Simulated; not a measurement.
All numbers below come from an electronic-structure code, DFT PBE, scalar-relativistic, plane waves, PAW. Settings: cutoff 420 eV, Γ-centred meshes spaced at most about 0.3 Å⁻¹, and about 0.25 Å⁻¹ or finer for metals (2π included), Gaussian smearing. No spin polarisation in the final relaxations.

All energies are static (0 K, no zero-point motion).

Compare these two cells of ZrSiIr, each relaxed at this level.

A.

```
CELL_PARAMETERS angstrom
6.57799 0.00000 0.00000
0.00000 3.97828 0.00000
0.00000 0.00000 7.43549
ATOMIC_POSITIONS crystal
Zr 0.51789 0.25000 0.18180
Zr 0.01789 0.25000 0.31820
Zr 0.48211 0.75000 0.81820
Zr 0.98211 0.75000 0.68180
Si 0.77855 0.25000 0.88150
Si 0.27855 0.25000 0.61850
Si 0.22145 0.75000 0.11850
Si 0.72145 0.75000 0.38150
Ir 0.65168 0.25000 0.56506
Ir 0.15168 0.25000 0.93494
Ir 0.34832 0.75000 0.43494
Ir 0.84832 0.75000 0.06506
```

B.

```
CELL_PARAMETERS angstrom
4.28515 0.00000 0.00000
-2.14257 3.71105 0.00000
0.00000 0.00000 3.09355
ATOMIC_POSITIONS crystal
Zr 0.66667 0.33333 0.00000
Si 0.33333 0.66667 0.50000
Ir 0.00000 0.00000 0.50000
```

Task: Which is lower in energy, and by how much?

Result: A is lower, by 179 meV/atom. A has space group Pnma (No. 62), 16.2 Å³/atom and no gap on its mesh; B has space group P-6m2 (No. 187), 16.4 Å³/atom and no gap. Counting Si atoms around Ir and Zr (those within 1.25 times the shortest such distance or 1.15 times the sum of covalent radii), A has Zr 5, Ir 4 and B has Zr 6, Ir 3. Origin: A is a Materials Project cell, relaxed; B was invented.

These runs have no spin–orbit coupling, which can matter for Ir. Cells relaxed within their symmetry can be saddle points.

Cost: of two of the runs behind this (PBE cell relaxation; inputs of 3 to 12 atoms), the shorter took 1.9 min of wall time and the longer 10 min, on one thread of Intel Xeon at 2.7 GHz. Launch command: `dft run input.yaml --threads 1 --pin off --max-ram 2560MiB --backend cpu --events-out ev --progress --plain --runs-dir out`. The hosts were shared, and the program was a development build.
